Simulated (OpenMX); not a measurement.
# Y (P6_3/mmc) in OpenMX: notebook

The runs below take Y through single point, with PBE.

Program: OpenMX 3.8.5. These are calculated values, not measurements. Logs are shortened: lines on timing, memory, paths and dates and some standing lists are left out, and cuts for length are marked.

### 1 The structure

The structure is hexagonal, space group P6_3/mmc (No. 194). The conventional cell has a = 3.495 Å, b = 3.495 Å, c = 5.492 Å, α = 90.00°, β = 90.00°, γ = 120.00°. Y (site symmetry -6m2) is surrounded by 12 Y at 3.41 to 3.50 Å.

### 2 Single point, PBE

Input file Y.dat:

```
System.CurrrentDirectory             ./
System.Name                          Y
DATA.PATH                            ./DFT_DATA13
level.of.stdout                      1
level.of.fileout                     1
Species.Number                       1
<Definition.of.Atomic.Species
  Y   Y8.0-s3p2d2            Y_PBE13
Definition.of.Atomic.Species>

Atoms.Number                         2
Atoms.SpeciesAndCoordinates.Unit     FRAC
<Atoms.SpeciesAndCoordinates
    1  Y     0.6666666667    0.3333333333    0.7500000000   5.500  5.500
    2  Y     0.3333333333    0.6666666667    0.2500000000   5.500  5.500
Atoms.SpeciesAndCoordinates>

Atoms.UnitVectors.Unit               Ang
<Atoms.UnitVectors
     3.4952449573    0.0000000000    0.0000000000
    -1.7476224787    3.0269709255    0.0000000000
     0.0000000000    0.0000000000    5.4915421266
Atoms.UnitVectors>

scf.XcType                           GGA-PBE
scf.SpinPolarization                 off
scf.ElectronicTemperature            580.226
scf.energycutoff                     400.0
scf.maxIter                          100
scf.EigenvalueSolver                 band
scf.Kgrid                            7 7 5
scf.Mixing.Type                      rmm-diisk
scf.Init.Mixing.Weight               0.05
scf.Min.Mixing.Weight                0.001
scf.Max.Mixing.Weight                0.3
scf.Mixing.History                   25
scf.Mixing.StartPulay                8
scf.criterion                        1.0e-8
scf.stress.tensor                    on
MD.Type                              nomd
```

Potentials or basis: OpenMX 2013 PBE set, Y8.0-s3p2d2, grid cutoff 400 Ry.

Run with:

```bash
> openmx Y.dat -nt 1 > Y.std
```

Y.out:

```text
Required cutoff energy (Ryd) for 3D-grids = 400.0000
      Used cutoff energy (Ryd) for 3D-grids = 390.9224, 390.9224, 375.3819
  Num. of grids of a-, b-, and c-axes = 36, 36, 64

  Num.Grid1.    36
  Num.Grid2.    36
  Num.Grid3.    64

  Cell_Volume =    392.081809793140 (Bohr^3)
  GridVol     =      0.004727066573 (Bohr^3)
  Cell vectors (bohr) of the grid cell (gtv)
    gtv_a =  0.183473756452,  0.000000000000,  0.000000000000
    gtv_b = -0.091736878228,  0.158892934016,  0.000000000000
    gtv_c =  0.000000000000,  0.000000000000,  0.162148591781
    |gtv_a| =  0.183473756452
    |gtv_b| =  0.183473756454
    |gtv_c| =  0.162148591781

***********************************************************

***********************************************************
                  SCF history at MD= 1
***********************************************************

   SCF=   1  NormRD=  1.000000000000  Uele= -20.670267690525
   SCF=   2  NormRD=  0.223870953055  Uele= -20.682689252424
   SCF=   3  NormRD=  0.211887826201  Uele= -20.692511426545
   SCF=   4  NormRD=  0.147772434231  Uele= -20.744887609745
   SCF=   5  NormRD=  0.104064582170  Uele= -20.778256433347
   SCF=   6  NormRD=  0.073917913951  Uele= -20.799517994246
   SCF=   7  NormRD=  0.052886145393  Uele= -20.813074812116
   SCF=   8  NormRD=  0.038060819732  Uele= -20.821729425149
   SCF=   9  NormRD=  0.001851211386  Uele= -20.837937688591
   SCF=  10  NormRD=  0.000128569942  Uele= -20.837294740196
   SCF=  11  NormRD=  0.000005639655  Uele= -20.837306584215
   SCF=  12  NormRD=  0.000000723752  Uele= -20.837303366194
   SCF=  13  NormRD=  0.000000346025  Uele= -20.837303460477
   SCF=  14  NormRD=  0.000000068575  Uele= -20.837303479179
   SCF=  15  NormRD=  0.000000101604  Uele= -20.837303484260

***********************************************************
        Total energy (Hartree) at MD = 1
***********************************************************

  Uele.        -20.837303484260

  Ukin.         22.771748845865
  UH0.        -941.002665192386
  UH1.           0.001594409315
  Una.         -31.749550812774
  Unl.           2.157662675880
  Uxc0.         -6.449161560832
  Uxc1.         -6.449161560832
  Ucore.       881.927147808025
  Uhub.          0.000000000000
  Ucs.           0.000000000000
  Uzs.           0.000000000000
  Uzo.           0.000000000000
  Uef.           0.000000000000
  UvdW           0.000000000000
  Utot.        -78.792385387740

  Note:
[... 19 lines left out ...]
  (see also PRB 72, 045121(2005) for the energy contributions)

  Chemical potential (Hartree)      -0.203583483006

***********************************************************
           Eigenvalues (Hartree) of SCF KS-eq.
***********************************************************

   Chemical Potential (Hatree) =  -0.20358348300562
   Number of States            =  21.99999999999995
   Eigenvalues
              Up-spin           Down-spin

   kloop=0
   k1=  -0.42857 k2=  -0.42857 k3=  -0.40000

    1   -1.75405242800049  -1.75405242800049
    2   -1.75367515599059  -1.75367515599059
    3   -1.04078399450428  -1.04078399450428
    4   -1.03903852948977  -1.03903852948977
    5   -1.02608777747435  -1.02608777747435
    6   -1.02328332214345  -1.02328332214345
[... 10 lines left out ...]
   17   -0.00315875868481  -0.00315875868481
   18    0.01214375878526   0.01214375878526
   [... 20 higher levels ...]

   kloop=1
   k1=  -0.42857 k2=  -0.42857 k3=  -0.20000

    1   -1.75434306144612  -1.75434306144612
    2   -1.75335777164112  -1.75335777164112
    3   -1.03953341358730  -1.03953341358730
    4   -1.03505290373169  -1.03505290373169
    5   -1.02845816523199  -1.02845816523199
    6   -1.02387855860514  -1.02387855860514
[... 10 lines left out ...]
   17   -0.00500527484577  -0.00500527484577
   18    0.01732811666054   0.01732811666054
   [... 20 higher levels ...]

   [... 120 further k-points ...]

   kloop=122
   k1=   0.00000 k2=  -0.00000 k3=   0.00000

    1   -1.75857157445540  -1.75857157445540
    2   -1.75400431472598  -1.75400431472598
    3   -1.04364116948111  -1.04364116948111
    4   -1.01769697628636  -1.01769697628636
    5   -1.01763447301983  -1.01763447301983
    6   -1.01375886066543  -1.01375886066543
[... 10 lines left out ...]
   17   -0.08883187735324  -0.08883187735324
   18   -0.08877216724941  -0.08877216724941
   [... 20 higher levels ...]

***********************************************************
                   Mulliken populations
***********************************************************

  Total spin moment (muB)   0.000000000

                    Up spin      Down spin     Sum           Diff
      1    Y      5.500000000  5.500000000  11.000000000   0.000000000
      2    Y      5.500000000  5.500000000  11.000000000   0.000000000

 Sum of MulP: up   =    11.00000 down          =    11.00000
              total=    22.00000 ideal(neutral)=    22.00000

  Decomposed Mulliken populations

    1    Y          Up spin      Down spin     Sum           Diff
            multiple
  s           0    1.005154312  1.005154312   2.010308625   0.000000000
   sum over m      1.005154312  1.005154312   2.010308625   0.000000000
  s           1    0.357313950  0.357313950   0.714627899   0.000000000
   sum over m      0.357313950  0.357313950   0.714627899   0.000000000
  s           2    0.000177016  0.000177016   0.000354032   0.000000000
   sum over m      0.000177016  0.000177016   0.000354032   0.000000000
   sum over m+mul  1.362645278  1.362645278   2.725290556   0.000000000
  px          0    1.002337447  1.002337447   2.004674894   0.000000000
  py          0    1.002371809  1.002371809   2.004743618   0.000000000
  pz          0    1.002293670  1.002293670   2.004587339   0.000000000
   sum over m      3.007002925  3.007002925   6.014005850   0.000000000
  px          1    0.050640020  0.050640020   0.101280040   0.000000000
  py          1    0.050681757  0.050681757   0.101363513   0.000000000
  pz          1    0.040775373  0.040775373   0.081550746   0.000000000
   sum over m      0.142097150  0.142097150   0.284194300   0.000000000
   sum over m+mul  3.149100075  3.149100075   6.298200151   0.000000000
  d3z^2-r^2   0    0.214160599  0.214160599   0.428321198   0.000000000
  dx^2-y^2    0    0.187152030  0.187152030   0.374304061   0.000000000
  dxy         0    0.187768900  0.187768900   0.375537800   0.000000000
  dxz         0    0.189094445  0.189094445   0.378188890   0.000000000
  dyz         0    0.189051811  0.189051811   0.378103621   0.000000000
   sum over m      0.967227785  0.967227785   1.934455571   0.000000000
  d3z^2-r^2   1    0.007350224  0.007350224   0.014700448   0.000000000
  dx^2-y^2    1    0.003370602  0.003370602   0.006741204   0.000000000
  dxy         1    0.003390637  0.003390637   0.006781275   0.000000000
  dxz         1    0.003451839  0.003451839   0.006903678   0.000000000
  dyz         1    0.003463559  0.003463559   0.006927118   0.000000000
   sum over m      0.021026861  0.021026861   0.042053722   0.000000000
   sum over m+mul  0.988254646  0.988254646   1.976509292   0.000000000

    2    Y          Up spin      Down spin     Sum           Diff
            multiple
  s           0    1.005154312  1.005154312   2.010308625   0.000000000
   sum over m      1.005154312  1.005154312   2.010308625   0.000000000
  s           1    0.357313950  0.357313950   0.714627899   0.000000000
   sum over m      0.357313950  0.357313950   0.714627899   0.000000000
  s           2    0.000177016  0.000177016   0.000354032   0.000000000
   sum over m      0.000177016  0.000177016   0.000354032   0.000000000
   sum over m+mul  1.362645278  1.362645278   2.725290557   0.000000000
  px          0    1.002337447  1.002337447   2.004674894   0.000000000
  py          0    1.002371809  1.002371809   2.004743618   0.000000000
  pz          0    1.002293670  1.002293670   2.004587339   0.000000000
   sum over m      3.007002925  3.007002925   6.014005850   0.000000000
  px          1    0.050640020  0.050640020   0.101280040   0.000000000
  py          1    0.050681757  0.050681757   0.101363514   0.000000000
  pz          1    0.040775373  0.040775373   0.081550746   0.000000000
   sum over m      0.142097150  0.142097150   0.284194300   0.000000000
   sum over m+mul  3.149100075  3.149100075   6.298200151   0.000000000
  d3z^2-r^2   0    0.214160599  0.214160599   0.428321198   0.000000000
  dx^2-y^2    0    0.187152031  0.187152031   0.374304061   0.000000000
  dxy         0    0.187768900  0.187768900   0.375537800   0.000000000
  dxz         0    0.189094445  0.189094445   0.378188890   0.000000000
  dyz         0    0.189051811  0.189051811   0.378103621   0.000000000
   sum over m      0.967227786  0.967227786   1.934455571   0.000000000
  d3z^2-r^2   1    0.007350224  0.007350224   0.014700448   0.000000000
  dx^2-y^2    1    0.003370602  0.003370602   0.006741204   0.000000000
  dxy         1    0.003390637  0.003390637   0.006781275   0.000000000
  dxz         1    0.003451839  0.003451839   0.006903678   0.000000000
  dyz         1    0.003463559  0.003463559   0.006927118   0.000000000
   sum over m      0.021026861  0.021026861   0.042053722   0.000000000
   sum over m+mul  0.988254647  0.988254647   1.976509293   0.000000000

***********************************************************
       xyz-coordinates (Ang) and forces (Hartree/Bohr)
***********************************************************

<coordinates.forces
  2
    1     Y     1.74762   1.00899   4.11866   0.000045114575 -0.000109830920  0.000000003694
    2     Y    -0.00000   2.01798   1.37289  -0.000045114575  0.000109830920 -0.000000003694
coordinates.forces>

***********************************************************
       Fractional coordinates of the final structure
***********************************************************

     1      Y     0.66666666670000   0.33333333330000   0.75000000000000
     2      Y     0.33333333330000   0.66666666670000   0.25000000000000
```

Run time: 3.3 min. Hardware: 1 thread of Intel Xeon Platinum 8375C at 2.90GHz (Ice Lake), shared host; peak memory 0.88 GiB.

What came out:

* Free energy: -2144.0805 eV
* Pressure: 6.2 GPa
* Largest force: 0.006 eV/Å
* Band gap on the k mesh: none (metal or under the smearing width)

Forces on the atoms (eV/Å):
```
Y    0.002 -0.006  0.000
Y   -0.002  0.006  0.000
```

Levels at points of the mesh, in eV from the Fermi level:
| k point | band 9 | band 10 | band 11 | band 12 | band 13 | band 14 |
| --- | --- | --- | --- | --- | --- | --- |
| (0.00, 0.00, 0.00) | -4.82 | -2.06 | 1.44 | 1.86 | 1.87 | 2.22 |

Caveat: the basis of atomic orbitals isn't converged, which shifts pressures, moduli and gaps.

### 3 Single point, PBE

This run uses another cell than the first one, of 30.37 Å³/atom, 1.045 times its volume.

Y.dat, as its differences from that of step 2:

```diff
@@ -19,5 +19,5 @@
 <Atoms.UnitVectors
-     3.4952449573    0.0000000000    0.0000000000
-    -1.7476224787    3.0269709255    0.0000000000
-     0.0000000000    0.0000000000    5.4915421266
+     3.5474204848    0.0000000000    0.0000000000
+    -1.7737102424    3.0721562577    0.0000000000
+     0.0000000000    0.0000000000    5.5735175275
 Atoms.UnitVectors>
```

Potentials or basis: OpenMX 2013 PBE set, Y8.0-s3p2d2, grid cutoff 400 Ry.

Run with:

```bash
> openmx Y.dat -nt 1 > Y.std
```

Y.out:

```text
Required cutoff energy (Ryd) for 3D-grids = 400.0000
      Used cutoff energy (Ryd) for 3D-grids = 379.5076, 379.5076, 435.9527
  Num. of grids of a-, b-, and c-axes = 36, 36, 70

  Num.Grid1.    36
  Num.Grid2.    36
  Num.Grid3.    70

  Cell_Volume =    409.903710243328 (Bohr^3)
  GridVol     =      0.004518338958 (Bohr^3)
  Cell vectors (bohr) of the grid cell (gtv)
    gtv_a =  0.186212574515,  0.000000000000,  0.000000000000
    gtv_b = -0.093106287258,  0.161264820032,  0.000000000000
    gtv_c =  0.000000000000,  0.000000000000,  0.150463155993
    |gtv_a| =  0.186212574515
    |gtv_b| =  0.186212574513
    |gtv_c| =  0.150463155993

***********************************************************

***********************************************************
                  SCF history at MD= 1
***********************************************************

   SCF=   1  NormRD=  1.000000000000  Uele= -20.584122855905
   SCF=   2  NormRD=  0.241161793588  Uele= -20.597701309495
   SCF=   3  NormRD=  0.228195047693  Uele= -20.608455841171
   SCF=   4  NormRD=  0.159416301762  Uele= -20.665292555041
[... 184 lines left out ...]

    2    Y          Up spin      Down spin     Sum           Diff
            multiple
  s           0    1.003292630  1.003292630   2.006585261   0.000000000
   sum over m      1.003292630  1.003292630   2.006585261   0.000000000
  s           1    0.374626502  0.374626502   0.749253003   0.000000000
   sum over m      0.374626502  0.374626502   0.749253003   0.000000000
  s           2   -0.000044125 -0.000044125  -0.000088251   0.000000000
   sum over m     -0.000044125 -0.000044125  -0.000088251   0.000000000
   sum over m+mul  1.377875006  1.377875006   2.755750013   0.000000000
  px          0    1.001628985  1.001628985   2.003257970   0.000000000
  py          0    1.001659381  1.001659381   2.003318762   0.000000000
  pz          0    1.001653448  1.001653448   2.003306896   0.000000000
   sum over m      3.004941814  3.004941814   6.009883629   0.000000000
  px          1    0.059368999  0.059368999   0.118737998   0.000000000
  py          1    0.059405536  0.059405536   0.118811072   0.000000000
  pz          1    0.048503230  0.048503230   0.097006460   0.000000000
   sum over m      0.167277765  0.167277765   0.334555530   0.000000000
   sum over m+mul  3.172219579  3.172219579   6.344439159   0.000000000
  d3z^2-r^2   0    0.206130259  0.206130259   0.412260518   0.000000000
  dx^2-y^2    0    0.180392588  0.180392588   0.360785176   0.000000000
  dxy         0    0.181061796  0.181061796   0.362123592   0.000000000
  dxz         0    0.182774516  0.182774516   0.365549031   0.000000000
  dyz         0    0.182718845  0.182718845   0.365437690   0.000000000
   sum over m      0.933078003  0.933078003   1.866156007   0.000000000
  d3z^2-r^2   1    0.006597125  0.006597125   0.013194251   0.000000000
  dx^2-y^2    1    0.002430350  0.002430350   0.004860700   0.000000000
  dxy         1    0.002449485  0.002449485   0.004898970   0.000000000
  dxz         1    0.002669816  0.002669816   0.005339632   0.000000000
  dyz         1    0.002680615  0.002680615   0.005361230   0.000000000
   sum over m      0.016827391  0.016827391   0.033654782   0.000000000
   sum over m+mul  0.949905394  0.949905394   1.899810788   0.000000000

***********************************************************
       xyz-coordinates (Ang) and forces (Hartree/Bohr)
***********************************************************

<coordinates.forces
  2
    1     Y     1.77371   1.02405   4.18014   0.000049076520 -0.000113016387  0.000000004433
    2     Y    -0.00000   2.04810   1.39338  -0.000049076521  0.000113016387 -0.000000004433
coordinates.forces>

***********************************************************
       Fractional coordinates of the final structure
***********************************************************

     1      Y     0.66666666670000   0.33333333330000   0.75000000000000
     2      Y     0.33333333330000   0.66666666670000   0.25000000000000
```

It took 3.2 min on 1 thread of Intel Xeon Platinum 8375C at 2.90GHz (Ice Lake), shared host; peak memory 0.92 GiB.

What came out:

```yaml
Free_energy: -2144.1644 eV
Pressure: 3.8 GPa
Largest_force: 0.006 eV/Å
Band_gap_on_the_k_mesh: none (metal or under the smearing width)
```

Forces on the atoms (eV/Å):
```
Y    0.003 -0.006  0.000
Y   -0.003  0.006  0.000
```

Caveat: the basis of atomic orbitals isn't converged, which shifts pressures, moduli and gaps.
